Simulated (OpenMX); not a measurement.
Input of an OpenMX 3.8.5 run:

AlAs.dat

```
System.CurrrentDirectory             ./
System.Name                          AlAs
DATA.PATH                            ./DFT_DATA13
level.of.stdout                      1
level.of.fileout                     0
Species.Number                       2
<Definition.of.Atomic.Species
  As  As7.0-s3p2d2           As_CA13
  Al  Al7.0-s2p2d1           Al_CA13
Definition.of.Atomic.Species>

Atoms.Number                         2
Atoms.SpeciesAndCoordinates.Unit     FRAC
<Atoms.SpeciesAndCoordinates
    1  As    0.7500000000    0.7500000000    0.7500000000   7.750  7.250    90.00    0.00   90.00    0.00  0  off
    2  Al    0.0000000000    0.0000000000    0.0000000000   1.500  1.500     0.00    0.00    0.00    0.00  0  off
Atoms.SpeciesAndCoordinates>

Atoms.UnitVectors.Unit               Ang
<Atoms.UnitVectors
     0.0050370000    2.7374970000    2.8525590000
     2.8640200000   -0.0678000000    2.9253960000
     2.7983040000    2.7446180000   -0.0020840000
Atoms.UnitVectors>

scf.XcType                           LSDA-PW
scf.SpinPolarization                 nc
scf.SpinOrbit.Coupling               on
scf.ElectronicTemperature            580.226
scf.energycutoff                     500.0
scf.maxIter                          100
scf.EigenvalueSolver                 band
scf.Kgrid                            7 7 7
scf.Mixing.Type                      rmm-diisk
scf.Init.Mixing.Weight               0.05
scf.Min.Mixing.Weight                0.001
scf.Max.Mixing.Weight                0.3
scf.Mixing.History                   25
scf.Mixing.StartPulay                8
scf.criterion                        1.0e-7
MD.Type                              nomd
Dos.fileout                          on
Dos.Erange                           -15.0 15.0
Dos.Kgrid                            9 9 9
```

Contents of dos.in:

```
1
1
```

File pdos.in:

```
1
2
1 2
```

Potentials or basis: OpenMX 2013 LDA set, As7.0-s3p2d2, Al7.0-s2p2d1, grid cutoff 500 Ry.

Command:

```bash
$ openmx AlAs.dat -nt 1 > AlAs.std
$ DosMain AlAs.Dos.val AlAs.Dos.vec < dos.in
$ DosMain AlAs.Dos.val AlAs.Dos.vec < pdos.in
```

Question: What does it give for the Mulliken charges?

Answer: As -0.79; Al +0.79 e.

Question: What does it give for the net moment?

Answer: 0.00 μB per cell.

Question: Estimate the band gap on the k mesh.

Answer: 1.26 eV, indirect (least direct gap 1.79 eV).

Forces in eV/Å, atoms in the order of the input:
```
As  -0.193  0.175 -0.148
Al   0.194 -0.184  0.145
```

Caveat: total energies with and without spin-orbit coupling shouldn't be compared in this program; an odd mesh through Γ misses points on the zone boundary, where band edges often lie; the basis of atomic orbitals isn't converged, which shifts pressures, moduli and gaps.

The OpenMX run behind this (2 atoms in its input) took 2 min of wall time on one thread of AMD EPYC 9R45 (Zen 5). The host was shared, so the time is rough.
